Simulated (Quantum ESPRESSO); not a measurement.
## LiF (Griceite) in Quantum ESPRESSO: the effect of target pressure

Crystal: LiF (Griceite).

```xyz
2
Lattice="0.0000 2.0140 2.0140 2.0140 0.0000 2.0140 2.0140 2.0140 0.0000" Properties=species:S:1:pos:R:3 pbc="T T T"
F     2.0140    2.0140    2.0140
Li    0.0000    0.0000    0.0000
```

Alike in all runs:

```yaml
Program: Quantum ESPRESSO 7.5
Task: relaxation of cell and atoms
Functional: LDA
Potentials_or_basis: SSSP 1.3 efficiency PBE
Cutoff: 857 eV
Density_cutoff: 6884 eV
k_mesh: 11 × 11 × 11
Occupations: fermi-dirac, width 0.05 eV
Spin: no spin polarisation
```

Each run relaxes the cell or the atoms first.

Q: One run gave: relaxed volume 6.40 Å³/atom; gap on the mesh 11.18 eV. Which target pressure did it use?
A. 0 GPa
B. 10 GPa
C. 5 GPa
D. 20 GPa
E. 30 GPa

A: D.

```csv
target pressure,relaxed volume (Å³/atom),gap on the mesh (eV)
0 GPa,7.54,9.39
2 GPa,7.37,9.61
5 GPa,7.16,9.92
10 GPa,6.86,10.38
20 GPa,6.40,11.18
30 GPa,6.06,11.86
```

Caveats: the potentials were made for another functional, which shifts forces and pressure; an odd mesh through Γ misses points on the zone boundary, where band edges often lie; the volume moved by over 15 % at a fixed basis, so the end points are rough (some runs).

Time and hardware: 6 timed runs behind this (LDA cell relaxation; inputs of 2 atoms) needed 34 to 46 s of wall time each (median 40 s), on one thread of Arm Neoverse V1. Launch command: `OMP_NUM_THREADS=1 pw.x -in pw.in > pw.out`. The hosts were shared with other jobs, which can slow a run.
